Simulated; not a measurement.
**LiPt: one input, then a changed one**

Structure from Materials Project entry mp-11807 (possibly hypothetical), not relaxed further.

First run: DFT, r2SCAN, PAW with the program's default frozen-core files, scalar-relativistic.

Command: `dft run input.yaml --threads 1 --pin off --max-ram 2048MiB --backend cpu --events-out ev --progress --plain --runs-dir out` The run took 16 s on 1 thread of Arm Neoverse V1 (shared host), peak memory 0.46 GiB.

```yaml
crystal:
  lattice:
    - [2.746276649, 0.0, 0.0]
    - [-1.3731383245, 2.3783453438, 0.0]
    - [0.0, 0.0, 4.17046502]
  atoms:
    - { symbol: Li, position: [0.0, 0.0, 0.5] }
    - { symbol: Pt, position: [0.6666666667, 0.3333333333, 0.0] }
kpoints:
  mp_grid: { grid: [14, 14, 8] }
  band_path:
    path:
      - [0.0, 0.0, 0.0]
      - [0.5, 0.0, 0.0]
      - [0.3333333333, 0.3333333333, 0.0]
      - [0.0, 0.0, 0.0]
      - [0.0, 0.0, 0.5]
      - [0.5, 0.0, 0.5]
      - [0.3333333333, 0.3333333333, 0.5]
      - [0.0, 0.0, 0.5]
      - [0.5, 0.0, 0.5]
    npoints: 5
scf:
  occupations: { method: fermi_dirac, width: 0.03 }
hamiltonian:
  xc: r2scan
  pseudopotentials: { kind: paw }
output:
  forces: true
  stress: true
  eigenvalues: true
  efg: { contact_densities: true }
```

Result: converged; pressure -0.66 GPa; 6 SCF iterations.

Spin polarisation is left out, and whether a magnetic state lies lower isn't shown here.

No spin–orbit coupling, which matters for the heavy atoms here.

The input is then changed:

```diff
@@ -23,7 +23,9 @@
 scf:
   occupations: { method: fermi_dirac, width: 0.03 }
+  lower_state_search: "off"
 hamiltonian:
   xc: r2scan
   pseudopotentials: { kind: paw }
+  hubbard: { sites: [{ species: Pt, l: d, u_eff: 1.0 }], double_counting: amf }
 output:
   forces: true
@@ -31,3 +33,5 @@
   eigenvalues: true
   efg: { contact_densities: true }
+basis:
+  ecutwfc: "51.4 Ry"
```

**Question.** What does the second run give?

**Answer.** It converged; pressure -0.68 GPa; 8 SCF iterations.
